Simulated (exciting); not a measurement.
Write the native input for exciting sodium that does the following.

```yaml
Task: single point
Functional: PBE
Potentials_or_basis: all-electron LAPW+lo, shipped species files, valence relativity iora*
rgkmax: 8
k_mesh: 5 × 5 × 5
Occupations: gaussian, width 0.027 eV
Spin: no spin polarisation
outputlevel: normal
gmaxvr_cutoff_of_density_and_potential: 14 1/bohr
lmaxapw_and_lmaxmat: 10
lmaxvr: 8
nempty: 10
Valence_relativity: iora*
epsengy: 1e-05 Ha
epspot: 1e-05 Ha
maxscl: 60
Muffin-tin_radii: As 2.0, Al 2.0 bohr
```

The system is AlAs.

```
CELL_PARAMETERS angstrom
0.00000 2.83040 2.83040
2.83040 0.00000 2.83040
2.83040 2.83040 0.00000
ATOMIC_POSITIONS crystal
As 0.75000 0.75000 0.75000
Al 0.00000 0.00000 0.00000
```

These files were run (other wordings do the same):

input.xml

```xml
<input>
  <title>AlAs</title>
  <structure speciespath="./" tshift="false">
    <crystal scale="1">
      <basevect>0.000000000000 5.348680823141 5.348680823141</basevect>
      <basevect>5.348680823141 0.000000000000 5.348680823141</basevect>
      <basevect>5.348680823141 5.348680823141 0.000000000000</basevect>
    </crystal>
    <species speciesfile="As.xml" rmt="2">
      <atom coord="0.750000000000 0.750000000000 0.750000000000"/>
    </species>
    <species speciesfile="Al.xml" rmt="2">
      <atom coord="0.000000000000 0.000000000000 0.000000000000"/>
    </species>
  </structure>
  <groundstate do="fromscratch" ngridk="5 5 5" rgkmax="8" gmaxvr="14" lmaxapw="10" lmaxmat="10" lmaxvr="8" xctype="GGA_PBE" stype="Gaussian" swidth="0.00099223" nempty="10" ValenceRelativity="iora*" epsengy="1e-05" epspot="1e-05" maxscl="60" tforce="true" outputlevel="normal"/>
</input>
```

Potentials or basis: all-electron LAPW+lo, shipped species files, valence relativity iora*.

Launch:

```sh
$ OMP_NUM_THREADS=2 exciting_smp
```

It gave:

```json
{"Band gap on the k mesh": "1.66 eV, indirect (least direct gap 2.05 eV)", "All electrons inside the program's atomic spheres": "As 30.43; Al 10.88 (radii As 2.0, Al 2.0 bohr)"}
```

Caveat: rgkmax is low for these elements, so energy differences scatter by about 1 meV per atom; an odd mesh through Γ misses points on the zone boundary, where band edges often lie.

Wall time 29 s on 2 threads of Intel(R) Xeon(R) Platinum 8375C CPU @ 2.90GHz (Ice Lake), on a shared host, peak memory 0.14 GiB.
